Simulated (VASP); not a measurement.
# Al2O3 (P-6m2) in VASP: notebook

The runs below take Al2O3 through single point, with LDA.

Program: VASP 6.6.1. These are calculated values, not measurements. Logs are shortened: lines on timing, memory, paths and dates and some standing lists are left out, and cuts for length are marked.

**1. The undisturbed crystal**

Symmetry: P-6m2, No. 187, hexagonal system. Conventional cell: a = 2.884 Å, b = 2.884 Å, c = 9.337 Å, α = 90.00°, β = 90.00°, γ = 120.00°. Around Al (site symmetry 3m) lie 3 O at 1.80 Å. Around O (site symmetry 3m) lie 3 Al at 1.80 Å. O (site symmetry -6m2) is surrounded by 6 Al at 2.18 Å.

Measurements of this composition are mostly on another form, of space group No. 167.

**2. Single point, LDA**

INCAR

```
SYSTEM = Al2O3
ADDGRID = .False.
ALGO = Normal
EDIFF = 1E-7
ENCUT = 500
GGA = CA
ISIF = 2
ISMEAR = 0
LASPH = .True.
LCHARG = .False.
LREAL = .False.
LWAVE = .False.
NBANDS = 20
NELM = 100
PREC = Low
SIGMA = 0.05
```

KPOINTS

```
k-points
0
Gamma
  11 11 3
  0 0 0
```

POSCAR

```
Al2O3
1.0
    2.8843249483      0.0000000000      0.0000000000
   -1.4421624742      2.4978986780      0.0000000000
    0.0000000000      0.0000000000      9.3367544600
Al O
2 3
Direct
    0.0201740000      0.0015410000      0.8459560000
   -0.0106190000      0.0116930000      0.1469690000
    0.3593880000      0.6969930000      0.7784420000
    0.6720950000      0.3356920000      0.0006800000
    0.2965360000      0.6254120000      0.2118800000
```

Potentials or basis: VASP PAW LDA potentials, release 64 (Al, O).

Command:

```
> cat potpaw_LDA.64/Al/POTCAR potpaw_LDA.64/O/POTCAR > POTCAR
> mpirun -np 1 vasp_std > vasp.out
```

OUTCAR:

```text
SYSTEM = Al2O3
   EDIFF = 1E-7
   ENCUT = 500
   GGA = CA
   ISIF = 2
   ISMEAR = 0
   LASPH = .True.
   LREAL = .False.
   NELM = 100
   PREC = Low

 Found    182 irreducible k-points:

 Following reciprocal coordinates:
            Coordinates               Weight
  0.000000  0.000000  0.000000      1.000000
  0.090909 -0.000000  0.000000      2.000000
  0.000000  0.090909  0.000000      2.000000
 -0.090909  0.090909  0.000000      2.000000
  0.181818 -0.000000  0.000000      2.000000
  0.000000  0.181818  0.000000      2.000000
   k-points           NKPTS =    182   k-points in BZ     NKDIM =    182   number of bands    NBANDS=     20
   number of dos      NEDOS =    301   number of ions     NIONS =      5
   total plane-waves  NPLWV =  13824
   dimension x,y,z NGX =    16 NGY =   16 NGZ =   54
   dimension x,y,z NGXF=    18 NGYF=   18 NGZF=   56
   ions per type =               2   3
   NGX,Y,Z   is equivalent  to a cutoff of   9.22,  9.22,  9.61 a.u.
   NGXF,Y,Z  is equivalent  to a cutoff of  10.37, 10.37,  9.97 a.u.
 SYSTEM =  Al2O3
   PREC   = low       normal or accurate (medium, high low for compatibility)
   ISTART =      0    job   : 0-new  1-cont  2-samecut
   ICHARG =      2    charge: 1-file 2-atom 10-const
   ISPIN  =      1    spin polarized calculation?
   LNONCOLLINEAR =      F non collinear calculations
   LSORBIT =      F    spin-orbit coupling
   LASPH  =      T    aspherical Exc in radial PAW
   ENCUT  =  500.0 eV  36.75 Ry    6.06 a.u.   5.26  5.26 17.02*2*pi/ulx,y,z
   NELM   =    100;   NELMIN=  2; NELMDL= -5     # of ELM steps
   EDIFF  = 0.1E-06   stopping-criterion for ELM
   LREAL  =      F    real-space projection
   EDIFFG = 0.1E-05   stopping-criterion for IOM
   NSW    =      0    number of steps for IOM
   IBRION =     -1    ionic relax: 0-MD 1-quasi-New 2-CG
   NFREE  =      0    steps in history (QN), initial steepest desc. (CG)
   ISIF   =      2    stress and relaxation
   ISYM   =      2    0-nonsym 1-usesym 2-fastsym
   POTIM  = 0.5000    time-step for ionic-motion
   TEBEG  =    0.0;   TEEND  =   0.0 temperature during run
   PSTRESS=    0.0 pullay stress
   NELECT =      24.0000    total number of electrons
   NUPDOWN=      -1.0000    fix difference up-down
   EMIN   =  10.00;   EMAX   =-10.00  energy-range for DOS
   EFERMI =   0.00;   METHOD = LEGACY
   ISMEAR =     0;   SIGMA  =   0.05  broadening in eV -4-tet -1-fermi 0-gaus
   EFERMI_NEDOS =   21; number of points for ismear=-14 and -15
   IALGO  =     38    algorithm
   IMIX   =      4    mixing-type and parameters
     AMIX     =   0.40;   BMIX     =  1.00
     AMIX_MAG =   1.60;   BMIX_MAG =  1.00
  volume/ion in A,a.u.               =      13.45        90.79
  Fermi-wavevector in a.u.,A,eV,Ry     =   1.161111  2.194181 18.343074  1.348178
  Thomas-Fermi vector in A             =   2.297686
   LORBIT       =      0    0 simple, 1 ext, 2 COOP (PROOUT), +10 PAW based schemes
   GGA     = CA    functional components
   LHFCALC =     F    Hartree Fock is set to
   AEXX    =    0.0000 exact exchange contribution
   IVDW    =     0    specifies the selected vdW correction
   LEPSILON=     F    determine dielectric tensor
   LRPA    =     F    only Hartree local field effects (RPA)
 non-spin polarized calculation
 Gauss-broadening in eV      SIGMA  =   0.05
  energy-cutoff  :      500.00
  volume of cell :       67.27
 maximum number of plane-waves:      1719
   NGX = 11   NGY = 11   NGZ = 35

 number of electron      24.0000244 magnetization

 Free energy of the ion-electron system (eV)
  ---------------------------------------------------
  ext. energy  EPLUGINS =         0.00000000
  ---------------------------------------------------
  free energy    TOTEN  =       -39.81594991 eV

  energy without entropy =      -39.81594991  energy(sigma->0) =      -39.81594991

 E-fermi :   1.0240     XC(G=0):  -8.8534

 val. band max:        0.7714827849   @ k =   0.1818  -0.0000   0.0000
 cond. band min:       5.5769257043   @ k =   0.0000   0.0000   0.0000
 fundamental gap:      4.8054429195
 Fermi energy:         1.0240450331

 k-point     1 :       0.0000    0.0000    0.0000
  band No.  band energies     occupation
      1     -17.8396      2.00000
      2     -16.9868      2.00000
      3     -15.3544      2.00000
      4      -4.1500      2.00000
      5      -1.5508      2.00000
      6      -1.2471      2.00000
[... 12 lines left out ...]
     19      15.1177      0.00000
     20      15.3059      0.00000

 k-point     2 :       0.0909   -0.0000    0.0000
  band No.  band energies     occupation
      1     -17.7366      2.00000
      2     -16.9082      2.00000
      3     -15.3176      2.00000
      4      -4.0952      2.00000
      5      -1.7991      2.00000
      6      -1.4704      2.00000
[... 12 lines left out ...]
     19      14.5077      0.00000
     20      15.2867      0.00000

 k-point     3 :       0.0000    0.0909    0.0000
  band No.  band energies     occupation
      1     -17.7371      2.00000
      2     -16.9088      2.00000
      3     -15.3161      2.00000
      4      -4.0924      2.00000
      5      -1.7844      2.00000
      6      -1.4018      2.00000
[... 12 lines left out ...]
     19      14.5983      0.00000
     20      15.4614      0.00000

 k-point     4 :      -0.0909    0.0909    0.0000
  band No.  band energies     occupation
      1     -17.7368      2.00000
      2     -16.9084      2.00000
      3     -15.3168      2.00000
      4      -4.0942      2.00000
      5      -1.8133      2.00000
      6      -1.4796      2.00000
[... 12 lines left out ...]
     19      14.5614      0.00000
     20      15.2800      0.00000

 k-point     5 :       0.1818   -0.0000    0.0000
  band No.  band energies     occupation
      1     -17.4417      2.00000
      2     -16.6885      2.00000
      3     -15.2249      2.00000
      4      -4.0342      2.00000
      5      -2.6108      2.00000
      6      -2.0870      2.00000
[... 12 lines left out ...]
     19      13.5638      0.00000
     20      14.6655      0.00000

 k-point     6 :       0.0000    0.1818    0.0000
  band No.  band energies     occupation
      1     -17.4436      2.00000
      2     -16.6915      2.00000
      3     -15.2180      2.00000
      4      -4.0184      2.00000
      5      -2.6090      2.00000
      6      -2.1136      2.00000
[... 12 lines left out ...]
     19      13.7112      0.00000
     20      14.5542      0.00000

 [... further k-points ...]
[... 5 lines left out ...]
  --------------------------------------------------------------------------------------
  -------------------------------------------------------------------------------------
  Total       -1.9374798      0.2954394     -0.4387424     -0.2166656      3.3553963     -0.2848293
  in kB      -46.1458684      7.0366189    -10.4497337     -5.1604274     79.9170529     -6.7839127
  external PRESSURE =     -16.5196611 kB  Pullay stress =       0.0000000 kB

 VOLUME and BASIS-vectors are now :
 -----------------------------------------------------------------------------
  energy-cutoff  :      500.00
  volume of cell :       67.27
      direct lattice vectors                 reciprocal lattice vectors
     2.884324948  0.000000000  0.000000000     0.346701574  0.200168247  0.000000000
    -1.442162474  2.497898678  0.000000000     0.000000000  0.400336494  0.000000000
     0.000000000  0.000000000  9.336754460     0.000000000  0.000000000  0.107103598

 POSITION                                       TOTAL-FORCE (eV/Angst)
 -----------------------------------------------------------------------------------
      0.05597      0.00385      7.89848        -0.475473      1.134211      1.137549
      2.83683      0.02921      1.37221        -0.063782     -3.232886     -1.345713
      0.03141      1.74102      7.26812         0.551558     -1.254743     -0.300865
      1.45442      0.83852      0.00635        -0.135449     -0.095260     -0.760616
     -0.04664      1.56222      1.97827         0.123145      3.448678      1.269645
 -----------------------------------------------------------------------------------
    total drift:                               -0.001667     -0.006746      0.027811

  FREE ENERGIE OF THE ION-ELECTRON SYSTEM (eV)
  ---------------------------------------------------
  free  energy   TOTEN  =       -39.8159499065 eV

  energy  without entropy=      -39.8159499065  energy(sigma->0) =      -39.81594991
```

Wall time 61 s (1 thread of Intel Xeon 6975P-C (Granite Rapids), shared host); peak memory 0.25 GiB.

These settings aren't checked as converged: the numbers below hold their error.

What came out:

```
Free energy            : -39.8159 eV
Pressure               : -1.7 GPa
Largest force          : 3.677 eV/Å
Band gap on the k mesh : 4.81 eV, indirect (least direct gap 5.10 eV)
```

Caveat: an odd mesh through Γ misses points on the zone boundary, where band edges often lie.

**3. Single point, LDA**

INCAR: that of step 2 with these lines changed.

```diff
@@ -4,3 +4,3 @@
 EDIFF = 1E-7
-ENCUT = 500
+ENCUT = 400
 GGA = CA
@@ -14,3 +14,3 @@
 NELM = 100
-PREC = Low
+PREC = Accurate
 SIGMA = 0.05
```

KPOINTS

```
k-points
0
Gamma
  13 13 4
  0 0 0
```

POSCAR is that of step 2.

Potentials or basis: VASP PAW LDA potentials, release 64 (Al, O).

Command:

```
> cat potpaw_LDA.64/Al/POTCAR potpaw_LDA.64/O/POTCAR > POTCAR
> mpirun -np 1 vasp_std > vasp.out
```

Run time: 2.7 min. Hardware: 1 thread of Intel Xeon 6975P-C (Granite Rapids), shared host; peak memory 0.33 GiB.

The run converged, but some of its settings lie outside the range that counts as converged, so its numbers aren't taken as properties of the crystal.

What came out:

```
Free energy            : -39.8836 eV
Largest force          : 3.669 eV/Å
Band gap on the k mesh : 4.80 eV, indirect (least direct gap 5.10 eV)
```

Caveat: the cutoff is under 1.25 times the usual one of these potentials, so pressure, stress and relaxed cells hold a basis-set (Pulay) error; an odd mesh through Γ misses points on the zone boundary, where band edges often lie.
